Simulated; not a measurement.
# ZrO2: the cost of one run

Computed with an electronic-structure code (DFT PBE, scalar-relativistic, plane waves, PAW, unless a step's input says otherwise).

The COD entry's cell or inner coordinates are ideal or old and differ from later refinements, so a difference from it is no clean test against experiment.

**1. Starting point**

It takes space group Fm-3m (No. 225, cubic). Conventional cell: a = 5.070 Å, b = 5.070 Å, c = 5.070 Å, α = 90.00°, β = 90.00°, γ = 90.00°. Around Zr (site symmetry m-3m) lie 8 O at 2.20 Å. Around O (site symmetry -43m) lie 4 Zr at 2.20 Å.

Coordinates:

```xyz
36
Lattice="-5.0700 5.0700 0.0000 0.0000 5.0700 5.0700 2.5350 7.6050 -5.0700" Properties=species:S:1:pos:R:3 pbc="T T T"
Zr    0.0000    0.0000    0.0000
Zr   -2.5350    7.6050    0.0000
Zr    0.0000   10.1400    0.0000
Zr   -2.5350    5.0700    2.5350
Zr    0.0000    7.6050    2.5350
Zr   -2.5350   10.1400   -2.5350
Zr    0.0000    2.5350    2.5350
Zr   -2.5350   10.1400    2.5350
Zr    0.0000    7.6050   -2.5350
Zr   -2.5350    2.5350    0.0000
Zr    0.0000    5.0700    0.0000
Zr   -2.5350   12.6750    0.0000
O    -3.8025    6.3375    1.2675
O    -1.2675    8.8725    1.2675
O     1.2675    6.3375   -3.8025
O    -1.2675    6.3375    3.8025
O    -3.8025    8.8725   -1.2675
O    -1.2675   11.4075   -1.2675
O    -3.8025    8.8725    3.8025
O    -1.2675    6.3375   -1.2675
O     1.2675    8.8725   -1.2675
O    -1.2675    3.8025    1.2675
O    -3.8025   11.4075    1.2675
O    -1.2675    8.8725   -3.8025
O    -1.2675    3.8025   -1.2675
O     1.2675    6.3375   -1.2675
O    -1.2675   13.9425   -1.2675
O    -3.8025    8.8725    1.2675
O    -1.2675   11.4075    1.2675
O     1.2675    8.8725   -3.8025
O    -1.2675    6.3375    1.2675
O     1.2675    8.8725    1.2675
O    -1.2675   11.4075   -3.8025
O    -3.8025    6.3375   -1.2675
O    -1.2675    8.8725   -1.2675
O     1.2675   11.4075   -1.2675
```

The runs take a perfect supercell of 36 atoms; the defect goes to fractional position (0.000, 0.000, 0.000).

**2. The perfect supercell**

Contents of input.yaml:

```yaml
crystal:
  lattice:
    - [-5.07, 5.07, 0.0]
    - [0.0, 5.07, 5.07]
    - [2.535, 7.605, -5.07]
  atoms:
    - { symbol: Zr, position: [0.0, 0.0, 0.0] }
    - { symbol: Zr, position: [0.666667, 0.333333, 0.333333] }
    - { symbol: Zr, position: [0.333333, 0.666667, 0.666667] }
    - { symbol: Zr, position: [0.5, 0.5, 0.0] }
    - { symbol: Zr, position: [0.166667, 0.833333, 0.333333] }
    - { symbol: Zr, position: [0.833333, 0.166667, 0.666667] }
    - { symbol: Zr, position: [0.0, 0.5, 0.0] }
    - { symbol: Zr, position: [0.666667, 0.833333, 0.333333] }
    - { symbol: Zr, position: [0.333333, 0.166667, 0.666667] }
    - { symbol: Zr, position: [0.5, 0.0, 0.0] }
    - { symbol: Zr, position: [0.166667, 0.333333, 0.333333] }
    - { symbol: Zr, position: [0.833333, 0.666667, 0.666667] }
    - { symbol: O, position: [0.791667, 0.333333, 0.083333] }
    - { symbol: O, position: [0.458333, 0.666667, 0.416667] }
    - { symbol: O, position: [0.125, 0.0, 0.75] }
    - { symbol: O, position: [0.291667, 0.833333, 0.083333] }
    - { symbol: O, position: [0.958333, 0.166667, 0.416667] }
    - { symbol: O, position: [0.625, 0.5, 0.75] }
    - { symbol: O, position: [0.791667, 0.833333, 0.083333] }
    - { symbol: O, position: [0.458333, 0.166667, 0.416667] }
    - { symbol: O, position: [0.125, 0.5, 0.75] }
    - { symbol: O, position: [0.291667, 0.333333, 0.083333] }
    - { symbol: O, position: [0.958333, 0.666667, 0.416667] }
    - { symbol: O, position: [0.625, 0.0, 0.75] }
    - { symbol: O, position: [0.375, 0.0, 0.25] }
    - { symbol: O, position: [0.041667, 0.333333, 0.583333] }
    - { symbol: O, position: [0.708333, 0.666667, 0.916667] }
    - { symbol: O, position: [0.875, 0.5, 0.25] }
    - { symbol: O, position: [0.541667, 0.833333, 0.583333] }
    - { symbol: O, position: [0.208333, 0.166667, 0.916667] }
    - { symbol: O, position: [0.375, 0.5, 0.25] }
    - { symbol: O, position: [0.041667, 0.833333, 0.583333] }
    - { symbol: O, position: [0.708333, 0.166667, 0.916667] }
    - { symbol: O, position: [0.875, 0.0, 0.25] }
    - { symbol: O, position: [0.541667, 0.333333, 0.583333] }
    - { symbol: O, position: [0.208333, 0.666667, 0.916667] }
basis:
  ecutwfc: 420
  fft_grid_basis: typed
kpoints:
  mp_grid: { grid: [2, 2, 2] }
hamiltonian:
  xc: pbe
  pseudopotentials: { kind: paw }
scf:
  occupations: { method: gaussian, width: 0.05 }
output:
  forces: true
  stress: false
  eigenvalues: true
  bader: false
  write_density: true
  volumetric_format: npy
```

The run is started by

```console
$ dft run input.yaml --threads 4 --pin off --max-ram 10240MiB --backend cpu --events-out ev --progress --plain --runs-dir out
```

**Question.** How long does this run take on 4 threads of Intel Xeon 6975P-C (Granite Rapids), shared host, and how much memory does it need?

About 3.8 s, with a peak of 1.8 GiB.
